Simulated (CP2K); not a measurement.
The system is Ir.

```
CELL_PARAMETERS angstrom
2.70907 0.00000 0.00000
1.35453 2.34612 0.00000
1.35453 0.78204 2.21194
ATOMIC_POSITIONS crystal
Ir 0.00000 0.00000 0.00000
```

Base run:

```yaml
Program: CP2K 2026.2
Functional: vdW-DF2
Potentials_or_basis: POTENTIAL_UZH Ir GTH-PBE-q17; TZVP-MOLOPT-PBE-GTH basis
Density_cutoff: 9184 eV
k_mesh: 12 × 12 × 12
Occupations: fermi-dirac, width 0.05 eV
Spin: no spin polarisation
```

Its results: band gap on the k mesh none (metal or under the smearing width); pressure 38.1 GPa.

After a change of settings the same cell gave: band gap on the k mesh none (metal or under the smearing width); pressure 0.9 GPa. Which change was it?
A. functional from vdW-DF2 to LDA
B. functional from vdW-DF2 to PBEsol
C. functional from vdW-DF2 to vdW-DF-cx
D. functional from vdW-DF2 to r2SCAN

C.

Caveats: the potentials were made for another functional, which shifts forces and pressure; spin-orbit coupling is left out, which moves the levels of the heavy elements; the basis of atomic orbitals isn't converged, which shifts pressures, moduli and gaps; the pressure on the cell as given is tens of GPa (some runs).

Runs at the PBE level aren't shown here.

Timing: 6 timed runs behind this took 1.7 to 3.6 min of wall time each (median 1.8 min), on one thread of Arm Neoverse V2. Among them: PBEsol band structure, 1.7 min; LDA band structure, 1.7 min; vdW-DF2 band structure, 1.8 min; r2SCAN band structure, 3.6 min. The times give a sense of scale, and aren't a controlled comparison. The hosts were shared, so the times are rough.
